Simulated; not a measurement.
# TaP (I4_1md): notebook

Runs on TaP. Level: PBE. Tasks: single point.

Program: an electronic-structure code. These are calculated values, not measurements. Logs are shortened: lines on timing, memory, paths and dates and some standing lists are left out, and cuts for length are marked.

**1. The crystal as given**

It takes space group I4_1md (No. 109, tetragonal). Conventional cell: a = 3.325 Å, b = 3.325 Å, c = 11.401 Å, α = 90.00°, β = 90.00°, γ = 90.00°. Around Ta (site symmetry 2mm) lie 6 P at 2.53 to 2.54 Å. Around P (site symmetry 2mm) lie 6 Ta at 2.53 to 2.54 Å.

The cell is a database's computed one.

**2. Single point, PBE**

Contents of input.yaml:

```yaml
crystal:
  lattice:
    - [-1.6624996, 1.6624996, 5.70069652]
    - [1.6624996, -1.6624996, 5.70069652]
    - [1.6624996, 1.6624996, -5.70069652]
  atoms:
    - { symbol: Ta, position: [0.74958442, 0.74958442, 0.0] }
    - { symbol: Ta, position: [0.49958442, 0.99958442, 0.5] }
    - { symbol: P, position: [0.16641757, 0.16641757, 0.0] }
    - { symbol: P, position: [0.91641757, 0.41641757, 0.5] }
hamiltonian:
  xc: pbe
  pseudopotentials: { kind: paw }
kpoints:
  mp_grid: { grid: [11, 11, 11] }
scf:
  occupations: { method: gaussian, width: 0.021 }
output:
  forces: true
  stress: true
  eigenvalues: true
```

Potentials or basis: built-in PAW.

Started as:

```console
dft run input.yaml --threads 2 --pin off --max-ram 5632MiB --backend cpu --events-out ev --progress --plain --runs-dir out
```

Log:

```text
Warning: RAYON_NUM_THREADS=2 ignored (pool sized by the plan → 2); use --threads N
basis.fft_grid_basis auto: the FFT boxes are laid along the combinations [[1, 0, 1], [0, 1, 1], [0, 0, 1]] of the cell's own vectors, 3.325, 3.325 and 6.167 Å long. The dense box has 24×24×45 points. Along the cell's own vectors, as sized, it would have 45×45×45, 3.52 times as many. Of the 8 symmetry operations that the crystal satisfies within crystal.symmetry.tolerance (time reversal apart; of a slab, those that keep its plane) the dense box along the cell's own vectors carries 8, and the one as laid loses 6 of those. basis.fft_grid_basis: typed keeps the cell's own vectors: state it where this run's energies or levels are differenced outside the engine with another run's, or held beside a run that keeps those vectors.
Engine: dft, aarch64-unknown-linux-gnu
Pseudopotentials: kind: paw
Pseudopotential: Ta, paw, valence charge 13, recommended cutoff 420 eV (normal), Ta.paw
Pseudopotential: P, paw, valence charge 5, recommended cutoff 420 eV (normal), P.paw
Functional definition: PBE
  parameter kappa = 0.804
  parameter beta = 0.06672455060314922
  exchange = pbe_x(kappa = kappa, mu = beta*pi^2/3)
  correlation = pbe_c(beta = beta)
Crystal: 4 atoms, lattice volume = 63.025 Å³
Basis set: ecut = 420 eV, 1215 PW (Γ), FFT grids on a1+a3, a2+a3, a3, exchange–correlation on 48×48×90 points (8 copies of the dense FFT grid, shifted against one another)
Bands: 22, of which v1, the nominal top of the filled ones, is band 18 counted from 1 (17 counted from 0)
Symmetry: 8 space group operations
Space group: I41md (ITA 109), of the structure as read, at distance tolerance 4.0e-5 Å
k-points: 126 of 1331 (time reversal used)
Non-local potential: Ta, projectors of the file, l = 0: 3, l = 1: 2, l = 2: 2, l = 3: 1
Non-local potential: P, projectors of the file, l = 0: 2, l = 1: 2, l = 2: 2
PAW form: soft (Blöchl's): semilocal exchange-correlation on the pseudo side does not see the compensation charge
PAW one-centre angular grid: Ta, 590 points (default); XC on 64 Gauss nodes
PAW one-centre angular grid: P, 110 points (default); XC on 64 Gauss nodes
Initial density: superposition of atomic densities (neutral atoms: chi_scale 0, normalization atom), corrected by the library's trained network
Initial wavefunctions: pseudopotential atomic-orbital guess
Functional: x = pbe(κ = 0.804, μ = 0.2195149727645171), c = pbe(β = 0.06672455060314922)
SCF iter   1: F=—  HF=-21379.707653 eV  |F-HF|=—  |Δ(HF+E_count)|=         —  Δρ=8.16e-3  dr2=3.61e-2  ethr=1.77e-3  ⟨swp⟩=6.1  Hψ=14483  notcnv=0
preconditioner: auto → none  [insulator: Δε(μ)=0.025 eV  Ē_g=7.235 eV  σ=0.021 eV  W_gap=0.59  n_scr=12 (ndim 8)  ℏωp=20.9 eV  f_vac=0.000  D(μ)=0.47/eV (n_scr^D=2)  ε∞_Penn≈9.4]
SCF iter   2: F=—  HF=-21379.702786 eV  |F-HF|=—  |Δ(HF+E_count)|=   4.87e-3  Δρ=3.28e-3  dr2=2.64e-3  ethr=1.00e-4  ⟨swp⟩=3.1  Hψ=5426  notcnv=0
SCF iter   3: F=—  HF=-21379.703731 eV  |F-HF|=—  |Δ(HF+E_count)|=   9.46e-4  Δρ=1.18e-3  dr2=3.25e-4  ethr=7.33e-6  ⟨swp⟩=1.1  Hψ=2783  notcnv=0
SCF iter   4: F=—  HF=-21379.703913 eV  |F-HF|=—  |Δ(HF+E_count)|=   1.82e-4  Δρ=8.44e-5  dr2=1.91e-6  ethr=9.02e-7  ⟨swp⟩=2.7  Hψ=3990  notcnv=0
SCF iter   5: F=—  HF=-21379.703912 eV  |F-HF|=—  |Δ(HF+E_count)|=   9.54e-7  Δρ=1.58e-5  dr2=6.10e-8  ethr=5.31e-9  ⟨swp⟩=2.0  Hψ=4764  notcnv=0
SCF iter   6: F=-21379.703912 eV  HF=-21379.703912 eV  |F-HF|=1.89e-9  |Δ(HF+E_count)|=   2.83e-8  Δρ=2.67e-6  dr2=3.65e-9  ethr=1.69e-10  ⟨swp⟩=2.0  Hψ=9940  notcnv=0
SCF 1 converged in 6 iterations: F = -21379.703912 eV  dr2 = 3.65e-9
SCF converged after 6 iterations
Free energy (F): -21379.703912 eV
Harris-Foulkes:  -21379.703912 eV  (|F-HF|=1.89e-9)
Internal energy: -21379.703751 eV  (E = F + TS)
E sigma→0 (E₀):  -21379.703831 eV
Entropy (-TS):   -0.000162 eV (-0.040 meV/atom)
Fermi energy:    16.031038 eV
--- Per-component energies (eV) ---
  E_band       = -210.171544
  E_kinetic    = 880.277254
  E_local      = -1407.388018  (includes V_loc(G=0)·N_el)
  E_nonlocal   = 96.319169
  E_hartree    = 499.251371
  E_xc         = -564.418264
  E_vxc        = -535.697734  (∫ρ·V_xc dr)
  E_paw        = -17932.573622  (= ΣΔE_a)
  E_vpaw       = -242.185371  (= ΣTr[D̂ρ^β])
  E_aug_tail   = 0.000315  (compensation charges beyond the density's cutoff)
  E_ewald      = -2951.171955
  E_smearing   = -0.000162  (= −TS)
  E_closure    = -0.000000  (closes the sum)
  Σ components = -21379.703912   (vs F -21379.703912, Δ=0.00e0)
--- Forces (eV/Å), atoms counted from 1 ---
  atom   1  Ta    -0.00000000    -0.00000000    -0.01305236
  atom   2  Ta     0.00000000     0.00000000    -0.01305236
  atom   3  P     -0.00000000    -0.00000000     0.01305483
  atom   4  P      0.00000000    -0.00000000     0.01305483
  max |Σ_I F_I| component: 4.93e-6 eV/Å
--- Stress (GPa, compression-positive) ---
        1.938571       0.000000      -0.000000
        0.000000       1.938571       0.000000
       -0.000000      -0.000000       1.244787
  P = ⅓ Tr σ = 1.7073 GPa (17.073 kbar)
--- Band table (eV; the first three rows and the last of 126) ---
  k-point 0: bands = ["-51.9835", "-51.9679", "-18.6803", "-18.5318", "-18.5318", "-18.3906", "-18.3906", "-18.3516", "2.3250", "5.1081", "8.9818", "12.6481", "13.4939", "13.4939", "13.5377", "14.0488", "14.3972", "14.3972", "17.0877", "18.0341", "18.6118", "19.2010"]
  k-point 1: bands = ["-51.9820", "-51.9671", "-18.6714", "-18.5507", "-18.5460", "-18.4101", "-18.4050", "-18.3499", "2.5710", "5.2064", "9.1122", "12.2627", "13.1938", "13.2666", "13.2816", "13.8704", "14.5416", "14.7323", "16.6752", "17.3715", "18.7256", "18.8854"]
  k-point 2: bands = ["-51.9781", "-51.9650", "-18.6537", "-18.5993", "-18.5769", "-18.4553", "-18.4421", "-18.3527", "3.2483", "5.4083", "9.5961", "11.3314", "12.0871", "12.5702", "12.7559", "14.0900", "15.0463", "15.1936", "16.3317", "16.4625", "18.2824", "19.4822"]
  k-point 125: bands = ["-51.9753", "-51.9750", "-18.5644", "-18.5360", "-18.5182", "-18.5085", "-18.3995", "-18.3829", "3.5096", "3.5353", "11.3367", "11.4438", "12.4920", "12.8165", "13.0660", "13.5009", "14.7593", "15.3092", "17.1217", "17.9661", "18.3985", "18.8534"]
```

It took 8.2 s on 2 threads of Arm Neoverse V1, shared host; peak memory 0.45 GiB.

Results:

| Quantity | Value |
| --- | --- |
| Free energy | -21379.7039 eV |
| Pressure | 1.7 GPa |
| Largest force | 0.013 eV/Å |
| Band gap on the k mesh | none (metal or under the smearing width) |

Forces on the atoms (eV/Å):
```
Ta   0.000  0.000 -0.013
Ta   0.000  0.000 -0.013
P    0.000  0.000  0.013
P    0.000  0.000  0.013
```

Stress tensor (GPa, compression positive):
```
1.94 0.00 0.00
0.00 1.94 0.00
0.00 0.00 1.24
```

**3. Single point, PBE**

Changes to input.yaml since step 2:

```diff
@@ -16,3 +16,3 @@
 scf:
-  occupations: { method: gaussian, width: 0.021 }
+  occupations: { method: gaussian, width: 0.022 }
 output:
```

Potentials or basis: built-in PAW.

Started as:

```console
dft run input.yaml --threads 2 --pin off --max-ram 5632MiB --backend cpu --events-out ev --progress --plain --runs-dir out
```

It took 8.2 s on 2 threads of Arm Neoverse V1, shared host; peak memory 0.45 GiB.

The run converged. Its results:

* Free energy: -21379.7039 eV
* Pressure: 1.7 GPa
* Largest force: 0.013 eV/Å
* Band gap on the k mesh: none (metal or under the smearing width)

Forces on the atoms (eV/Å):
```
Ta   0.000  0.000 -0.013
Ta   0.000  0.000 -0.013
P    0.000  0.000  0.013
P    0.000  0.000  0.013
```

Stress tensor (GPa, compression positive):
```
1.94 0.00 0.00
0.00 1.94 0.00
0.00 0.00 1.24
```

Levels at points of the mesh, in eV from the Fermi level:
| k point | band 15 | band 16 | band 17 | band 18 | band 19 | band 20 | band 21 | band 22 |
| --- | --- | --- | --- | --- | --- | --- | --- | --- |
| (0.00, 0.00, 0.00) | -2.49 | -1.98 | -1.63 | -1.63 | 1.06 | 2.00 | 2.58 | 3.17 |

The run has no spin-orbit coupling, so splittings on Ta are missing.
